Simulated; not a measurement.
**VRu under changes of volume**

One of the cells (13.547 Å³/atom); the others are scaled copies at fixed shape and fractional positions:

```
Ru V
1.0
     2.94400    0.00000    0.00000
     0.00000    2.94400    0.00000
     0.00000    0.00000    3.12600
Ru V
1 1
Direct
  0.00000 0.00000 0.00000
  0.50000 0.50000 0.50000
```

| Item | Value |
| --- | --- |
| Program | unnamed code |
| Functional | PBE |
| Potentials or basis | all-electron LAPW, scalar-relativistic |
| Cutoff | 298 eV (chosen from the basis error) |
| Basis error allowed | 0.0005 eV/atom |
| k mesh | 9 × 9 × 9 |
| Occupations | fermi-dirac, width 0.05 eV |
| Spin | collinear spin, ferromagnetic start |
| Starting moments | [1.0, 2.0] μB |

| volume (Å³/atom) | energy over the lowest point (meV/atom) | pressure (GPa) | moment (μB per cell) |
| --- | --- | --- | --- |
| 12.734 | 46.40 | 18.6 | 0.00 |
| 13.005 | 20.83 | 12.0 | 0.00 |
| 13.276 | 5.83 | 6.1 | 0.00 |
| 13.547 | 0.00 | 1.1 | 0.43 |
| 13.818 | 1.80 | -3.5 | 0.54 |
| 14.089 | 11.22 | -7.7 | 0.59 |
| 14.360 | ? | ? | ? |

What does the run at 14.360 Å³/atom give?

Energy over the lowest point 27.44 meV/atom; pressure -11.5 GPa; moment 0.63 μB per cell.

Worked out: A Birch-Murnaghan fit of order 3 (a polynomial in V^(-2/3)) to the other rows has its minimum at 13.61 Å³/atom with B0 = V·E''(V) = 232 GPa and B' = 5.3 at fixed shape and positions, which overstates the stiffness. It gives 26.64 meV/atom at 14.360 Å³/atom, against the run's 27.44, and -dE/dV = -10.8 GPa, against -11.5. The moment follows no smooth curve through the other rows.

Energies are extrapolated to zero smearing.

Caveats: the starting moments weren't kept (some runs).

The runs don't all hold the same shells in valence.

Timing: 7 timed runs behind this (PBE single point; inputs of 2 atoms) took 64 s to 1.8 min of wall time each (median 88 s), on 2 threads of Intel Xeon at 2.5 GHz (Skylake/Cascade Lake). Launch command: `dft run input.yaml --threads 2 --pin off --max-ram 6144MiB --backend cpu --events-out ev --progress --plain --runs-dir out`. The hosts were shared, and the program was a development build.
